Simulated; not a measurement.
## NiO2 under changes of volume

One of the cells (10.348 Å³/atom); the others are scaled copies at fixed shape and fractional positions:

```
CELL_PARAMETERS angstrom
2.43770 -1.40705 0.00000
2.43770 1.40705 0.00000
-1.60732 0.00000 4.52531
ATOMIC_POSITIONS crystal
Ni 0.00000 0.00000 0.00000
O 0.26200 0.26200 0.76900
O 0.73800 0.73800 0.23100
```

| Item | Value |
| --- | --- |
| Program | unnamed code |
| Functional | r2SCAN |
| Potentials or basis | all-electron LAPW, scalar-relativistic |
| Cutoff | 417 eV (chosen from the basis error) |
| Basis error allowed | 0.002 eV/atom |
| k mesh | 11 × 11 × 6 |
| Occupations | fermi-dirac, width 0.05 eV |
| Spin | collinear spin, ferromagnetic start |
| Starting moments | [1.0, 0.0, 0.0] μB |

| volume (Å³/atom) | energy over the lowest point (meV/atom) | pressure (GPa) | gap on the mesh (eV) | largest force (eV/Å) |
| --- | --- | --- | --- | --- |
| 9.727 | 0.00 | -7.9 | 1.22 | 1.607 |
| 9.934 | 12.76 | -11.8 | 1.19 | 1.830 |
| 10.141 | 30.31 | -15.3 | 1.17 | 2.035 |
| 10.348 | 52.09 | -18.4 | 1.14 | 2.221 |
| 10.555 | ? | ? | ? | ? |
| 10.762 | 106.38 | -23.4 | 1.10 | 2.547 |
| 10.969 | 138.05 | -25.5 | 1.08 | 2.689 |

What does the run at 10.555 Å³/atom give?

Energy over the lowest point 77.59 meV/atom; pressure -21.1 GPa; gap on the mesh 1.12 eV; largest force 2.392 eV/Å.

Worked out: A Birch-Murnaghan fit of order 3 (a polynomial in V^(-2/3)) to the other rows has no minimum within the range. It gives 77.59 meV/atom at 10.555 Å³/atom, against the run's 77.59, and -dE/dV = -21.1 GPa, against -21.1. A straight line through the other rows of the gap, of slope -1.16 eV per unit of ln V, gives 1.12 eV, against the run's 1.12.

Energies are extrapolated to zero smearing.

Caveats: an odd mesh through Γ misses points on the zone boundary, where band edges often lie; forces of over 1 eV/Å show positions far from the minimum, so gaps and moduli don't describe the material at rest; the starting moments weren't kept.

Timing: 7 timed runs behind this (r2SCAN single point; inputs of 3 atoms) took 49 to 58 s of wall time each (median 52 s), on 4 threads of Arm Neoverse V2. Launch command: `dft run input.yaml --threads 4 --pin off --max-ram 12288MiB --backend cpu --events-out ev --progress --plain --runs-dir out`. The hosts were shared, and the program was a development build.
